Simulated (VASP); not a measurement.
# SnS: electric field gradients, by functional and GGA

SnS, Pnma (no. 62), 8 atoms in the cell.

| Functional | GGA | LASPH | Vzz of S (V/Å²) | Vzz of Sn (V/Å²) |
|---|---|---|---|---|
| LDA | CA | True | -33.48 | -109.05 |
| PBE | PE | True | -32.89 | -110.95 |
| PBEsol | PS | True | -32.48 | -108.04 |
| RPBE | RP | True | -32.97 | -113.24 |
| r2SCAN | default | True | -34.94 | -126.71 |
| SCAN | default | True | -35.98 | -113.88 |
| TPSS | default | True | -32.50 | -115.55 |
| PBE | PE | False | -32.55 | -110.99 |

## Input of the first row

INCAR:
```
GGA = CA
PREC = Accurate
ENCUT = 400
EDIFF = 1E-7
LREAL = False
LASPH = True
ALGO = Normal
NELM = 120
LWAVE = False
LCHARG = False
ISMEAR = 0
SIGMA = 0.02
KPAR = 4
LEFG = True
QUAD_EFG = 0 -67.8
```

KPOINTS:
```
k-points
0
Gamma
  3 6 6
```

POSCAR:
```
SnS
1.0
   11.2000000000      0.0000000000      0.0000000000
    0.0000000000      3.9870000000      0.0000000000
    0.0000000000      0.0000000000      4.3340000000
Sn S
4 4
Direct
    0.8806000000      0.7500000000      0.8802000000
    0.6194000000      0.2500000000      0.3802000000
    0.3806000000      0.7500000000      0.6198000000
    0.1194000000      0.2500000000      0.1198000000
    0.1492000000      0.7500000000      0.5207000000
    0.3508000000      0.2500000000      0.0207000000
    0.6492000000      0.7500000000      0.9793000000
    0.8508000000      0.2500000000      0.4793000000
```

Commands:
```
cat potpaw_LDA.64/Sn_d/POTCAR potpaw_LDA.64/S/POTCAR > POTCAR
mpirun -np 4 vasp_std > vasp.out
```

Changes of the last row against the first:
```
- GGA = CA
- LASPH = True
+ GGA = PE
+ LASPH = False
- cat potpaw_LDA.64/Sn_d/POTCAR potpaw_LDA.64/S/POTCAR > POTCAR
+ cat potpaw_PBE.64/Sn_d/POTCAR potpaw_PBE.64/S/POTCAR > POTCAR
```

VASP 6.6.1 took 33 s on 4 cores (Intel Xeon 6975P-C (Granite Rapids)), a shared host.
